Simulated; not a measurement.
# MnIr: the effect of functional

MnIr:

```
Ir Mn
1.0
     2.77936    0.00000    0.00000
     0.00000    2.77936    0.00000
     0.00000    0.00000    3.71445
Ir Mn
1 1
Direct
  0.00000 0.00000 0.00000
  0.50000 0.50000 0.50000
```

The cell isn't the ideal one: volume scaled by 1.06.

Alike in all runs:

| Property | Result |
| --- | --- |
| Program | unnamed code |
| Task | single point |
| Potentials or basis | built-in PAW |
| k mesh | 10 × 10 × 7 |
| Occupations | fermi-dirac, width 0.05 eV |
| Spin | collinear spin, ferromagnetic start |
| Starting moments | [0.6, 4.0] μB |

Question: One run gave: pressure -28.2 GPa; moment 2.56 μB. Which functional did it use?
A. PBEsol
B. LDA
C. r2SCAN

Answer: B.

```csv
functional,cutoff,pressure (GPa),moment (μB)
LDA,420 eV (not typed: the program's choice for these potentials),-28.2,2.56
PBEsol,420 eV (not typed: the program's choice for these potentials),-18.8,2.90
r2SCAN,500 eV (not typed: the program's choice for these potentials),-7.0,3.34
```

Caveats: the PAW data sets come from PBE, with cores solved anew for the run's functional, which leaves a small shift of forces and pressure; the starting moments weren't kept; the magnetic or orbital state may not be the lowest (some runs).

Runs at the PBE level aren't shown here.

Wall-clock times with 2 atoms in the input: r2SCAN single point, 19 s; PBEsol single point, 23 s; LDA single point, 37 s. They ran on 2 threads of AMD EPYC (Zen 3). Launch command: `dft run input.yaml --threads 2 --pin off --max-ram 5632MiB --backend cpu --events-out ev --progress --plain --runs-dir out`. Each time covers all that its run computed. The hosts were shared, so the times are rough. The program was a development build.
